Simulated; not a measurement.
Crystal: As.

```
CELL_PARAMETERS angstrom
2.70368 0.00000 0.00000
0.00000 2.70368 0.00000
0.00000 0.00000 2.70368
ATOMIC_POSITIONS crystal
As 0.50000 0.50000 0.50000
```

This isn't the form of As at room conditions, which is rhombohedral.

Base run:

- Program: an electronic-structure code
- Functional: r2SCAN
- Potentials or basis: all-electron LAPW, scalar-relativistic
- Cutoff: 237 eV
- Density cutoff: 947 eV
- Basis error allowed: 0.001 eV/atom
- k mesh: 10 × 10 × 10
- Occupations: fermi-dirac, width 0.05 eV
- Spin: no spin polarisation

Its results: pressure -0.2 GPa.

Task: The run is repeated on the same cell with these changes: functional from r2SCAN to LDA. What comes out?

Result: Pressure -3.2 GPa.

Not every run made on this cell is shown here.

Wall-clock times: LDA band structure, 4.2 s; r2SCAN band structure, 5.5 s. They ran on one thread of Intel Xeon Platinum 8375C (Ice Lake). This isn't a like-for-like benchmark. The hosts were shared with other jobs. The program was a development build.
